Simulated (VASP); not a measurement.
# AlCu3 (Fm-3m) in VASP: a series of runs

One crystal, AlCu3, is run at these levels: PBE; tasks: single point.

Everything below comes from runs of VASP 6.6.1. Logs are shortened: lines on timing, memory, paths and dates and some standing lists are left out, and cuts for length are marked.

### 1 Starting point

Symmetry: Fm-3m, No. 225, cubic system. The conventional cell has a = 5.776 Å, b = 5.776 Å, c = 5.776 Å, α = 90.00°, β = 90.00°, γ = 90.00°. Cu (site symmetry -43m) has 4 Al at 2.50 Å and 4 Cu at 2.50 Å as nearest neighbours. Around Cu (site symmetry m-3m) lie 8 Cu at 2.50 Å. Al (site symmetry m-3m) is surrounded by 8 Cu at 2.50 Å.

The cell comes from a database or a generator and needn't be the stable form of this composition.

### 2 Single point, PBE

File INCAR:

```
  PREC = Accurate
  ENCUT = 350
  EDIFF = 1E-6
  ISMEAR = 0
  SIGMA = 0.1
  LREAL = F
  LASPH = T
  NELM = 100
  ALGO = Normal
  ISIF = 2
  LWAVE = F
  LCHARG = F
  GGA = PE
  NBANDS = 26
  ADDGRID = F
```

File KPOINTS:

```
Automatic mesh
0
Gamma
  3 3 3
```

File POSCAR:

```
AlCu3
1.0
    0.0000000000      2.8880109880      2.8880109880
    2.8880109880      0.0000000000      2.8880109880
    2.8880109880      2.8880109880      0.0000000000
Cu Al
3 1
Direct
    0.7356810000      0.7300070000      0.7614400000
    0.2731870000      0.2520390000      0.2306780000
    0.5098200000      0.5036970000      0.4975940000
   -0.0032560000      0.0106290000     -0.0174080000
```

Potentials or basis: VASP PAW PBE potentials, release 64 (Cu, Al).

Launch:

```console
$ cat potpaw_PBE.64/Cu/POTCAR potpaw_PBE.64/Al/POTCAR > POTCAR
$ mpirun -np 1 vasp_std > vasp.out
```

OUTCAR:

```text
PREC = Accurate
   ENCUT = 350
   EDIFF = 1E-6
   ISMEAR = 0
   LREAL = F
   LASPH = T
   NELM = 100
   ISIF = 2
   GGA = PE

 Found     14 irreducible k-points:

 Following reciprocal coordinates:
            Coordinates               Weight
  0.000000  0.000000  0.000000      1.000000
  0.333333  0.000000  0.000000      2.000000
  0.000000  0.333333  0.000000      2.000000
  0.000000  0.000000  0.333333      2.000000
  0.333333  0.333333  0.333333      2.000000
  0.333333  0.333333  0.000000      2.000000
   k-points           NKPTS =     14   k-points in BZ     NKDIM =     14   number of bands    NBANDS=     26
   number of dos      NEDOS =    301   number of ions     NIONS =      4
   total plane-waves  NPLWV =  21952
   dimension x,y,z NGX =    28 NGY =   28 NGZ =   28
   dimension x,y,z NGXF=    56 NGYF=   56 NGZF=   56
   ions per type =               3   1
   NGX,Y,Z   is equivalent  to a cutoff of  11.40, 11.40, 11.40 a.u.
   NGXF,Y,Z  is equivalent  to a cutoff of  22.79, 22.79, 22.79 a.u.
 SYSTEM =  unknown system
   PREC   = accura    normal or accurate (medium, high low for compatibility)
   ISTART =      0    job   : 0-new  1-cont  2-samecut
   ICHARG =      2    charge: 1-file 2-atom 10-const
   ISPIN  =      1    spin polarized calculation?
   LNONCOLLINEAR =      F non collinear calculations
   LSORBIT =      F    spin-orbit coupling
   LASPH  =      T    aspherical Exc in radial PAW
   ENCUT  =  350.0 eV  25.72 Ry    5.07 a.u.   6.23  6.23  6.23*2*pi/ulx,y,z
   NELM   =    100;   NELMIN=  2; NELMDL= -5     # of ELM steps
   EDIFF  = 0.1E-05   stopping-criterion for ELM
   LREAL  =      F    real-space projection
   EDIFFG = 0.1E-04   stopping-criterion for IOM
   NSW    =      0    number of steps for IOM
   IBRION =     -1    ionic relax: 0-MD 1-quasi-New 2-CG
   NFREE  =      0    steps in history (QN), initial steepest desc. (CG)
   ISIF   =      2    stress and relaxation
   ISYM   =      2    0-nonsym 1-usesym 2-fastsym
   POTIM  = 0.5000    time-step for ionic-motion
   TEBEG  =    0.0;   TEEND  =   0.0 temperature during run
   PSTRESS=    0.0 pullay stress
   NELECT =      36.0000    total number of electrons
   NUPDOWN=      -1.0000    fix difference up-down
   EMIN   =  10.00;   EMAX   =-10.00  energy-range for DOS
   EFERMI =   0.00;   METHOD = LEGACY
   ISMEAR =     0;   SIGMA  =   0.10  broadening in eV -4-tet -1-fermi 0-gaus
   EFERMI_NEDOS =   21; number of points for ismear=-14 and -15
   IALGO  =     38    algorithm
   IMIX   =      4    mixing-type and parameters
     AMIX     =   0.40;   BMIX     =  1.00
     AMIX_MAG =   1.60;   BMIX_MAG =  1.00
  volume/ion in A,a.u.               =      12.04        81.28
  Fermi-wavevector in a.u.,A,eV,Ry     =   1.485594  2.807366 30.027919  2.206990
  Thomas-Fermi vector in A             =   2.598986
   LORBIT       =      0    0 simple, 1 ext, 2 COOP (PROOUT), +10 PAW based schemes
   GGA     = PE    functional components
   LHFCALC =     F    Hartree Fock is set to
   AEXX    =    0.0000 exact exchange contribution
   IVDW    =     0    specifies the selected vdW correction
   LEPSILON=     F    determine dielectric tensor
   LRPA    =     F    only Hartree local field effects (RPA)
 non-spin polarized calculation
 Gauss-broadening in eV      SIGMA  =   0.10
  energy-cutoff  :      350.00
  volume of cell :       48.18
 maximum number of plane-waves:       725
 NGX is ok and might be reduce to    28
   NGX = 13   NGY = 13   NGZ = 13

 number of electron      36.0000004 magnetization

 Free energy of the ion-electron system (eV)
  ---------------------------------------------------
  ext. energy  EPLUGINS =         0.00000000
  ---------------------------------------------------
  free energy    TOTEN  =       -15.42683432 eV

  energy without entropy =      -15.40480102  energy(sigma->0) =      -15.41581767

 E-fermi :   8.5585     XC(G=0): -12.3221

 val. band max:        8.5511244753   @ k =  -0.3333   0.3333   0.0000
 cond. band min:       8.5879421676   @ k =   0.3333   0.0000  -0.3333
 fundamental gap:      0.0368176923
 Fermi energy:         8.5585117657

 k-point     1 :       0.0000    0.0000    0.0000
  band No.  band energies     occupation
      1      -1.9282      2.00000
      2       3.9006      2.00000
      3       3.9520      2.00000
      4       4.0169      2.00000
      5       4.0466      2.00000
      6       4.0865      2.00000
[... 18 lines left out ...]
     25      15.4283      0.00000
     26      15.6864      0.00000

 k-point     2 :       0.3333    0.0000    0.0000
  band No.  band energies     occupation
      1      -0.4311      2.00000
      2       3.0537      2.00000
      3       3.9920      2.00000
      4       4.0132      2.00000
      5       4.4683      2.00000
      6       4.5540      2.00000
[... 18 lines left out ...]
     25      17.0660      0.00000
     26      18.0432      0.00000

 k-point     3 :       0.0000    0.3333    0.0000
  band No.  band energies     occupation
      1      -0.4316      2.00000
      2       3.0671      2.00000
      3       3.9890      2.00000
      4       4.0129      2.00000
      5       4.4402      2.00000
      6       4.5534      2.00000
[... 18 lines left out ...]
     25      17.0741      0.00000
     26      18.0527      0.00000

 k-point     4 :       0.0000    0.0000    0.3333
  band No.  band energies     occupation
      1      -0.4390      2.00000
      2       3.1290      2.00000
      3       3.9643      2.00000
      4       3.9951      2.00000
      5       4.4300      2.00000
      6       4.4542      2.00000
[... 18 lines left out ...]
     25      17.0541      0.00000
     26      18.0787      0.00000

 k-point     5 :       0.3333    0.3333    0.3333
  band No.  band energies     occupation
      1      -0.4390      2.00000
      2       3.1272      2.00000
      3       3.9637      2.00000
      4       3.9991      2.00000
      5       4.4305      2.00000
      6       4.4689      2.00000
[... 18 lines left out ...]
     25      17.0542      0.00000
     26      18.0784      0.00000

 k-point     6 :       0.3333    0.3333    0.0000
  band No.  band energies     occupation
      1       0.0378      2.00000
      2       3.0320      2.00000
      3       3.9170      2.00000
      4       4.2016      2.00000
      5       4.3942      2.00000
      6       4.5072      2.00000
[... 18 lines left out ...]
     25      19.8586      0.00000
     26      20.8137      0.00000

 [... further k-points ...]
[... 5 lines left out ...]
  --------------------------------------------------------------------------------------
  -------------------------------------------------------------------------------------
  Total        2.2085595      2.1879920      1.9337548      0.1940707     -0.0279393      0.0621874
  in kB       73.4502316     72.7662149     64.3110305      6.4542238     -0.9291798      2.0681714
  external PRESSURE =      70.1758257 kB  Pullay stress =       0.0000000 kB

 VOLUME and BASIS-vectors are now :
 -----------------------------------------------------------------------------
  energy-cutoff  :      350.00
  volume of cell :       48.18
      direct lattice vectors                 reciprocal lattice vectors
     0.000000000  2.888010988  2.888010988    -0.173129535  0.173129535  0.173129535
     2.888010988  0.000000000  2.888010988     0.173129535 -0.173129535  0.173129535
     2.888010988  2.888010988  0.000000000     0.173129535  0.173129535 -0.173129535

 POSITION                                       TOTAL-FORCE (eV/Angst)
 -----------------------------------------------------------------------------------
      4.30732      4.32370      4.23292         0.232941     -0.046393      0.896648
      1.39409      1.45517      1.51686         0.315344     -0.211351     -0.372587
      2.89174      2.90942      2.92705        -0.329840     -0.270433     -0.321529
      2.86843      5.71634      2.90930        -0.218445      0.528177     -0.202532
 -----------------------------------------------------------------------------------
    total drift:                               -0.001678     -0.001106      0.001372

  FREE ENERGIE OF THE ION-ELECTRON SYSTEM (eV)
  ---------------------------------------------------
  free  energy   TOTEN  =       -15.4268343229 eV

  energy  without entropy=      -15.4048010181  energy(sigma->0) =      -15.41581767
```

OSZICAR:

```text
N       E                     dE             d eps       ncg     rms          rms(c)
DAV:   1     0.218118474481E+03    0.21812E+03   -0.11939E+04   768   0.163E+03
DAV:   2    -0.487220381860E+01   -0.22299E+03   -0.21219E+03   732   0.307E+02
DAV:   3    -0.191292399825E+02   -0.14257E+02   -0.13783E+02   814   0.115E+02
DAV:   4    -0.194296170548E+02   -0.30038E+00   -0.29958E+00  1018   0.190E+01
DAV:   5    -0.194349083009E+02   -0.52912E-02   -0.52904E-02  1100   0.198E+00    0.165E+01
DAV:   6    -0.180670066460E+02    0.13679E+01   -0.39407E+01   876   0.151E+02    0.104E+01
DAV:   7    -0.154486462227E+02    0.26184E+01   -0.90854E+00   880   0.756E+01    0.114E+00
DAV:   8    -0.154589432563E+02   -0.10297E-01   -0.64039E-01   904   0.206E+01    0.124E+00
DAV:   9    -0.154478311030E+02    0.11112E-01   -0.12248E-01   884   0.129E+01    0.109E+00
DAV:  10    -0.154267556886E+02    0.21075E-01   -0.44090E-02   956   0.526E+00    0.103E-01
DAV:  11    -0.154268581398E+02   -0.10245E-03   -0.36699E-03  1104   0.875E-01    0.570E-02
DAV:  12    -0.154268510748E+02    0.70650E-05   -0.20085E-04  1178   0.446E-01    0.392E-02
DAV:  13    -0.154268415180E+02    0.95568E-05   -0.32416E-05  1122   0.251E-01    0.258E-02
DAV:  14    -0.154268357779E+02    0.57401E-05   -0.16185E-05   960   0.856E-02    0.876E-03
DAV:  15    -0.154268342935E+02    0.14845E-05   -0.39882E-06   588   0.523E-02    0.156E-03
DAV:  16    -0.154268343229E+02   -0.29384E-07   -0.77064E-07   388   0.181E-02
   1 F= -.15426834E+02 E0= -.15415818E+02  d E =-.220333E-01
```

stdout:

```text
POSCAR found type information on POSCAR CuAl
 POSCAR found :  2 types and       4 ions
 scaLAPACK will be used
 LDA part: xc-table for (Slater+PW92), standard interpolation
 POSCAR, INCAR and KPOINTS ok, starting setup
 FFT: planning ... GRIDC
 FFT: planning ... GRID_SOFT
 FFT: planning ... GRID
 WAVECAR not read
 entering main loop
```

Wall time 17 s (1 thread of Intel Xeon Platinum 8259CL at 2.50GHz (Skylake/Cascade Lake), shared host); peak memory 0.15 GiB.

The run converged, but some of its settings lie outside the range that counts as converged, so its numbers aren't taken as properties of the crystal.

Results:

| Property | Result |
| --- | --- |
| Free energy | -15.4268 eV |
| Pressure | 7.0 GPa |
| Largest force | 0.928 eV/Å |
| Band gap on the k mesh | none (metal or under the smearing width) |

Caveat: the k mesh is coarse (spacing up to 0.63 Å⁻¹), so the values aren't converged; the cutoff is under 1.25 times the usual one of these potentials, so pressure, stress and relaxed cells hold a basis-set (Pulay) error.

### 3 Single point, PBE

Changes to INCAR since step 2:

```diff
@@ -1,3 +1,3 @@
   PREC = Accurate
-  ENCUT = 350
+  ENCUT = 400
   EDIFF = 1E-6
```

KPOINTS is that of step 2.

File POSCAR:

```
AlCu3
1.0
    0.0000000000      2.8880109880      2.8880109880
    2.8880109880      0.0000000000      2.8880109880
    2.8880109880      2.8880109880      0.0000000000
Cu Al
3 1
Direct
    0.7500000000      0.7500000000      0.7500000000
    0.2500000000      0.2500000000      0.2500000000
    0.5000000000      0.5000000000      0.5000000000
    0.0000000000      0.0000000000      0.0000000000
```

Potentials or basis: VASP PAW PBE potentials, release 64 (Cu, Al).

Launch:

```console
$ cat potpaw_PBE.64/Cu/POTCAR potpaw_PBE.64/Al/POTCAR > POTCAR
$ mpirun -np 1 vasp_std > vasp.out
```

OUTCAR:

```text
PREC = Accurate
   ENCUT = 400
   EDIFF = 1E-6
   ISMEAR = 0
   LREAL = F
   LASPH = T
   NELM = 100
   ISIF = 2
   GGA = PE

 Found      4 irreducible k-points:

 Following reciprocal coordinates:
            Coordinates               Weight
  0.000000  0.000000  0.000000      1.000000
  0.333333  0.000000  0.000000      8.000000
  0.333333  0.333333  0.000000      6.000000
 -0.333333  0.333333  0.000000     12.000000
   k-points           NKPTS =      4   k-points in BZ     NKDIM =      4   number of bands    NBANDS=     26
   number of dos      NEDOS =    301   number of ions     NIONS =      4
   total plane-waves  NPLWV =  21952
   dimension x,y,z NGX =    28 NGY =   28 NGZ =   28
   dimension x,y,z NGXF=    56 NGYF=   56 NGZF=   56
   ions per type =               3   1
   NGX,Y,Z   is equivalent  to a cutoff of  11.40, 11.40, 11.40 a.u.
   NGXF,Y,Z  is equivalent  to a cutoff of  22.79, 22.79, 22.79 a.u.
 SYSTEM =  unknown system
   PREC   = accura    normal or accurate (medium, high low for compatibility)
   ISTART =      0    job   : 0-new  1-cont  2-samecut
   ICHARG =      2    charge: 1-file 2-atom 10-const
   ISPIN  =      1    spin polarized calculation?
   LNONCOLLINEAR =      F non collinear calculations
[... 55 lines left out ...]

 val. band max:        8.0667777926   @ k =   0.3333   0.3333   0.0000
 cond. band min:       8.5719928785   @ k =  -0.3333   0.3333   0.0000
 fundamental gap:      0.5052150859
 Fermi energy:         8.5415358591

 k-point     1 :       0.0000    0.0000    0.0000
  band No.  band energies     occupation
      1      -1.9227      2.00000
      2       3.9707      2.00000
      3       3.9707      2.00000
      4       4.0468      2.00000
      5       4.0468      2.00000
      6       4.0468      2.00000
[... 105 lines left out ...]
     25      17.5357      0.00000
     26      20.4558      0.00000

------------------------ aborting loop because EDIFF is reached ----------------------------------------

  FORCE on cell =-STRESS in cart. coord.  units (eV):
  Direction    XX          YY          ZZ          XY          YZ          ZX
  --------------------------------------------------------------------------------------
  -------------------------------------------------------------------------------------
  Total        1.6425293      1.6425293      1.6425293     -0.0000000      0.0000000     -0.0000000
  in kB       54.6257207     54.6257207     54.6257207     -0.0000000      0.0000000     -0.0000000
  external PRESSURE =      54.6257207 kB  Pullay stress =       0.0000000 kB

 VOLUME and BASIS-vectors are now :
 -----------------------------------------------------------------------------
  energy-cutoff  :      400.00
  volume of cell :       48.18
      direct lattice vectors                 reciprocal lattice vectors
     0.000000000  2.888010988  2.888010988    -0.173129535  0.173129535  0.173129535
     2.888010988  0.000000000  2.888010988     0.173129535 -0.173129535  0.173129535
     2.888010988  2.888010988  0.000000000     0.173129535  0.173129535 -0.173129535

 POSITION                                       TOTAL-FORCE (eV/Angst)
 -----------------------------------------------------------------------------------
      4.33202      4.33202      4.33202         0.000000     -0.000000     -0.000000
      1.44401      1.44401      1.44401         0.000000      0.000000      0.000000
      2.88801      2.88801      2.88801        -0.000000      0.000000     -0.000000
      0.00000      0.00000      0.00000        -0.000000      0.000000     -0.000000
 -----------------------------------------------------------------------------------
    total drift:                                0.000000      0.000000      0.000000

  FREE ENERGIE OF THE ION-ELECTRON SYSTEM (eV)
  ---------------------------------------------------
  free  energy   TOTEN  =       -15.5033554169 eV

  energy  without entropy=      -15.4805017398  energy(sigma->0) =      -15.49192858
```

Run time: 9 s. Hardware: 1 thread of Intel Xeon Platinum 8259CL at 2.50GHz (Skylake/Cascade Lake), shared host; peak memory 0.14 GiB.

These settings aren't checked as converged: the numbers below hold their error.

What came out:

```yaml
Free_energy: -15.5034 eV
Pressure: 5.5 GPa
Band_gap_on_the_k_mesh: none (metal or under the smearing width)
```

Caveat: the k mesh is coarse (spacing up to 0.63 Å⁻¹), so the values aren't converged.

### 4 The reference run

An earlier run on the cell as given: functional PBEsol; potentials or basis VASP PAW PBE potentials, release 64 (Cu, Al); cutoff 520 eV; k mesh 8 × 8 × 8; occupations fermi-dirac, width 0.05 eV; no spin polarisation.

* Pressure: 0.0 GPa
* Band gap on the k mesh: none (metal or under the smearing width)
